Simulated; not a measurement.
SiO2 (Ima2) from a database of computed structures: a field-response calculation (clamped ions) in a PAW code (r2SCAN). Cell and atoms come from a relaxation with r2SCAN.

Input (YAML):
```yaml
crystal:
  lattice:
    - [-4.9184048028, 4.2728816539, 2.5518225073]
    - [4.9184048028, -4.2728816539, 2.5518225073]
    - [4.9184048028, 4.2728816539, -2.5518225073]
  atoms:
    - { symbol: Si, position: [0.850195009, 0.5923824452, 0.441814184] }
    - { symbol: Si, position: [0.1505682612, 0.408380825, 0.558185816] }
    - { symbol: Si, position: [0.850195009, 0.908380825, 0.7578125638] }
    - { symbol: Si, position: [0.1505682612, 0.0923824452, 0.2421874362] }
    - { symbol: O, position: [0.9229026285, 0.7683680626, 0.2720494727] }
    - { symbol: O, position: [0.0619233047, 0.0619233047, 0.0] }
    - { symbol: O, position: [0.49631859, 0.2683680626, 0.3454654341] }
    - { symbol: O, position: [0.49631859, 0.6508531559, 0.7279505273] }
    - { symbol: O, position: [0.1241308134, 0.2735111866, 0.3506196268] }
    - { symbol: O, position: [0.9228915598, 0.7735111866, 0.6493803732] }
    - { symbol: O, position: [0.0619233047, 0.5619233047, 0.5] }
    - { symbol: O, position: [0.9229026285, 0.1508531559, 0.6545345659] }
kpoints:
  mp_grid: { grid: [6, 6, 6] }
hamiltonian:
  xc: r2scan
scf:
  occupations: { method: fixed }
dielectric: {}
```

It took 2.2 min on 1 × NVIDIA H100 80GB HBM3 with 2 threads of AMD EPYC 7R13 Processor (Zen 3) (shared host), load about 2.0 per core; peak host memory 6.6 GiB.

Problem. Predict the output.

Solution. The log, with set-up remarks and timings taken out:
```
Functional definition: r2SCAN
Crystal: 12 atoms, lattice volume = 214.514 Å³
Basis set: ecut = 500 eV, 5451 PW (Γ)
Bands: 44, of which v1, the nominal top of the filled ones, is band 32 counted from 1 (31 counted from 0)
Symmetry: 4 space group operations
k-points: 112 of 216 (irreducible under 1 space group operation, time reversal used)
SCF iter   1: HF=-7119.845827 eV  Δρ=6.24e-3  dr2=8.37e-2
preconditioner: auto → Resta (q_TF=auto, 2.230 Å⁻¹)  ε∞=2.3  [insulator: Δε(μ)=6.560 eV  ℏωp=20.3 eV]
SCF iter   2: HF=-7120.182817 eV  Δρ=3.96e-3  dr2=2.05e-2
SCF iter   3: HF=-7120.183361 eV  Δρ=7.56e-4  dr2=9.39e-4
SCF iter   4: HF=-7120.183355 eV  Δρ=2.57e-4  dr2=8.90e-5
SCF iter   5: HF=-7120.183321 eV  Δρ=7.43e-5  dr2=3.92e-6
SCF iter   6: HF=-7120.183598 eV  Δρ=1.92e-5  dr2=7.19e-7
SCF iter   7: HF=-7120.183598 eV  Δρ=3.62e-6  dr2=1.86e-8
SCF iter   8: HF=-7120.183598 eV  Δρ=2.16e-6  dr2=7.83e-9
SCF iter   9: HF=-7120.183598 eV  Δρ=4.61e-7  dr2=3.90e-10
SCF iter  10: HF=-7120.183598 eV  Δρ=1.07e-7  dr2=2.19e-11
SCF 1 converged in 10 iterations: F = -7120.183598 eV  dr2 = 2.19e-11
Free energy (F): -7120.183598 eV
Fermi energy:    -0.925945 eV
--- Dielectric response (ions clamped): 3 representative field directions + reference, on 112 of 216 k-points ---
  ε∞ (high-frequency dielectric tensor):
        1.914160     0.000000     0.000000
        0.000000     1.912747     0.000000
        0.000000     0.000000     1.956690
  Born effective charges Z* (e; rows j = field, columns β = displacement):
    site 0:
         3.24241   -0.49076   -0.07103
        -0.47351    3.20098    0.23284
         0.01125   -0.23797    3.34866
    site 1:
         3.24241   -0.49076    0.07103
        -0.47351    3.20098   -0.23284
        -0.01125    0.23797    3.34866
    site 2:
         3.24241    0.49076    0.07103
         0.47351    3.20098    0.23284
        -0.01125   -0.23797    3.34866
    site 3:
         3.24241    0.49076   -0.07103
         0.47351    3.20098   -0.23284
         0.01125    0.23797    3.34866
    site 4:
        -1.05310   -0.06712   -0.00014
        -0.06103   -1.50360    0.77042
        -0.01288    0.81595   -2.29354
    site 5:
        -1.67683   -1.19571    0.00000
        -1.10845   -2.36684    0.00000
         0.00000    0.00000   -1.02820
    site 6:
        -1.05310    0.06712   -0.00014
         0.06103   -1.50360   -0.77042
        -0.01288   -0.81595   -2.29354
    site 7:
        -1.05310   -0.06712    0.00014
        -0.06103   -1.50360   -0.77042
         0.01288   -0.81595   -2.29354
    site 8:
        -2.70179    0.00000    0.00000
         0.00000   -1.02793    0.02934
         0.00000   -0.04411   -1.08205
    site 9:
        -2.70179    0.00000    0.00000
         0.00000   -1.02793   -0.02934
         0.00000    0.04411   -1.08205
    site 10:
        -1.67683    1.19571    0.00000
         1.10845   -2.36684    0.00000
         0.00000    0.00000   -1.02820
    site 11:
        -1.05310    0.06712    0.00014
         0.06103   -1.50360    0.77042
         0.01288    0.81595   -2.29354
```
Only the leading digits can be foreseen; the rest is this run's record.

ε∞: 1.91 along x and y, 1.96 along z. Born charges, averaged over directions: Si +3.26, O -1.69 to -1.60 e. The program notes that the ground state's band table doesn't vouch for all the bands that the response reads.

Calculated for a static, non-magnetic cell.
